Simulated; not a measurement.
# What moves the field gradients of K2CO3?

Cell of run 1: a Materials Project structure (computed, not necessarily an observed phase), atoms as given.

Space group C2/c (No. 15); a = 5.5959, b = 10.0292, c = 6.7060 Å, β = 101.02°.

```csv
site,Wyckoff,site symmetry,x,y,z
K1,4e,2,0.5000,0.1655,0.7500
K3,4a,-1,0.0000,0.0000,0.5000
C,4e,2,0.5000,0.1676,0.2500
O7,8f,1,0.6724,0.8966,0.6870
O8,4e,2,0.5000,0.7031,0.7500
```

One atom of each set is listed; the run and its k-mesh use a cell of 12 atoms with edges of 5.74, 5.74, 6.71 Å.

Relaxed positions (PBE, cell held):

K1 (0.5000, 0.1659, 0.7500)
K3 (0.0000, 0.0000, 0.5000)
C (0.5000, 0.1683, 0.2500)
O7 (0.6724, 0.8961, 0.6864)
O8 (0.5000, 0.7022, 0.7500)

All runs are DFT with the program (plane waves and PAW, scalar-relativistic unless spin–orbit coupling is named, Γ-centred meshes, Fermi–Dirac smearing where given) in this cell.

Run 1: PBE, atoms as given; 420 eV, 5×5×4 k-points, smearing 0.02 eV.
Run 2: PBE, atoms relaxed; 420 eV, 5×5×4 k-points, smearing 0.02 eV.
Run 3: r2SCAN, at the relaxed atoms; 500 eV, 5×5×4 k-points, smearing 0.02 eV.

```tsv
run	C V_zz (η)	O7 V_zz (η)	O8 V_zz (η)
1	2.60 (0.01)	-11.77 (0.98)	-11.91 (0.95)
2	?	?	?
3	3.07 (0.01)	-12.20 (1.00)	-12.42 (0.95)
```

V_zz in 10²¹ V/m²; 3 of the 5 sets of like atoms are followed.

**Question.** Estimate the row of run 2.

**Answer.** C: 2.59 (0.01); O7: -11.81 (0.99); O8: -11.93 (0.96). It lies nearest to run 1, from whose tensors on these sites it differs by 0.08 at most (largest principal value of the difference, on O7). Taken one at a time, the functional (r2SCAN with its higher cutoff) moves the tensors on these sites by up to 0.49 (largest principal value of the change, on O8), the positions of the atoms (as given or relaxed) by 0.08 (O7).

In run 3 the atoms aren't at the calculated equilibrium (largest force 0.51 eV/Å).

Run times: 3 timed runs behind this (inputs of 12 atoms) took 45 s to 1.7 min of wall time each, on one thread of Arm Neoverse N1. Launch command: `dft run input.yaml --threads 1 --pin off --max-ram 3072MiB --backend cpu --events-out ev --progress --plain --runs-dir out`. The hosts were shared, and the program was a development build.
